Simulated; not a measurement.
Crystal: FeSb.

```xyz
4
Lattice="4.0600 0.0000 0.0000 -2.0300 3.5161 0.0000 0.0000 0.0000 5.1300" Properties=species:S:1:pos:R:3 pbc="T T T"
Sb    2.0300    1.1720    3.8475
Sb    0.0000    2.3440    1.2825
Fe    0.0000    0.0000    2.5650
Fe    0.0000    0.0000    0.0000
```

* Program: an electronic-structure code
* Task: relaxation of cell and atoms
* Functional: PBEsol
* Potentials or basis: built-in PAW earlier set
* Cutoff: 844 eV (not typed: the program's choice for these potentials)
* k mesh: 8 × 8 × 5
* Occupations: fermi-dirac, width 0.05 eV
* Spin: collinear spin, ferromagnetic start
* Starting moments: [0.0, 0.0, 3.0, 3.0] μB

At the start: volume 18.31 Å³/atom.

**Question.** How do energy, volume and symmetry change on relaxing?

**Answer.** It ends after 5 steps and the volume is 16.70 Å³/atom (-8.8 %); space group P6_3/mmc (No. 194, to 0.05 Å); moment 2.23 μB per cell.

The path:
| step | energy change (eV) | largest force (eV/Å) | volume (Å³) |
| --- | --- | --- | --- |
| 1 | 0.0000 | 0.0000 | 73.23 |
| 2 | -0.2028 | 0.0000 | 65.21 |
| 3 | -0.2186 | 0.0000 | 67.32 |
| 4 | -0.2205 | 0.0000 | 66.78 |
| 5 | -0.2199 | 0.0000 | 66.78 |

Final structure:
```yaml
crystal:
  lattice:
    - [3.95064, 0.00000, 0.00000]
    - [-1.97532, 3.42135, 0.00000]
    - [0.00000, 0.00000, 4.94085]
  atoms:
    - { symbol: Sb, position: [0.66667, 0.33333, 0.75000] }
    - { symbol: Sb, position: [0.33333, 0.66667, 0.25000] }
    - { symbol: Fe, position: [0.00000, 0.00000, 0.50000] }
    - { symbol: Fe, position: [0.00000, 0.00000, 0.00000] }
```

Caveat: the plane-wave basis is chosen anew once the cell has moved, so the energies of steps on either side of that aren't comparable; only a ferromagnetic start was run, and an antiferromagnetic order may lie lower in energy; the PAW data sets come from PBE, with cores solved anew for the run's functional, which leaves a small shift of forces and pressure.

Cost: the PBEsol cell relaxation behind this (4 atoms in its input) took 2 min of wall time on 2 threads of Intel Xeon Platinum 8259CL (Skylake/Cascade Lake), with a peak memory of 0.83 GiB. Command: `dft run input.yaml --threads 2 --pin off --max-ram 5632MiB --backend cpu --events-out ev --progress --plain --runs-dir out`. The host was shared with other jobs. The program was a development build.
